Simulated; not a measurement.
Runs of the program on SiC (Moissanite 3C). The structure is cubic, space group F-43m (No. 216). Conventional cell: a = 4.358 Å, b = 4.358 Å, c = 4.358 Å, α = 90.00°, β = 90.00°, γ = 90.00°. Si (site symmetry -43m) is surrounded by 4 C at 1.89 Å. C (site symmetry -43m) has 4 Si at 1.89 Å as nearest neighbours.

| task | level | cell | k mesh | smearing | q mesh | points for each segment of the path | atoms under strain | gap on the mesh (eV) | pressure (GPa) | relaxed volume (Å³/atom) |
| --- | --- | --- | --- | --- | --- | --- | --- | --- | --- | --- |
| relaxation of cell and atoms | revPBE+D4 | relaxed | 10 × 10 × 10 | fermi-dirac 0.05 eV | - | - | - | 1.35 | 0.0 | 10.19 |
| phonons | LDA | as given | 7 × 7 × 7 | fixed | 2 × 2 × 2 | 8 | - | 1.55 | - | - |
| elastic constants | LDA | as given | 7 × 7 × 7 | fixed | - | - | relaxed | 1.55 | (a) | - |
| relaxation of cell and atoms | RPBE+D4 | relaxed | 10 × 10 × 10 | fermi-dirac 0.05 eV | - | - | - | 1.35 | 0.0 | 10.18 |
| relaxation of cell and atoms | revPBE+D3(BJ) | relaxed | 10 × 10 × 10 | fermi-dirac 0.05 eV | - | - | - | 1.35 | 0.0 | 10.17 |

Alike in all rows: potentials or basis built-in PAW; no spin polarisation; cutoff (eV) 420.

Problem. Fill in the values left out.

Solution. (a) -4.4.

Caveats: the PAW data sets come from PBE, with cores solved anew for the run's functional, which leaves a small shift of forces and pressure; the plane-wave basis is chosen anew once the cell has moved, so the energies of steps on either side of that aren't comparable (some runs); odd divisions of the mesh miss points on the zone boundary, where band edges often lie, so the gap on the mesh can be too wide (some runs); the cell is more than 3 GPa from zero pressure, which shifts response properties (some runs).

A k mesh can miss the band edges.

Runs at the PBE level aren't shown here.

Wall times: revPBE+D3(BJ) cell relaxation (2 atoms), 3.1 s; LDA elastic-constant run (2 atoms), 4.2 s; RPBE+D4 cell relaxation (2 atoms), 4.2 s; revPBE+D4 cell relaxation (2 atoms), 4.4 s; LDA phonon run, 39 s. They ran on 2 threads of Intel Xeon at 2.7 GHz. Launch command: `dft run input.yaml --threads 2 --pin off --max-ram 5632MiB --backend cpu --events-out ev --progress --plain --runs-dir out`. Each time covers all that its run computed. The hosts were shared, and the program was a development build.
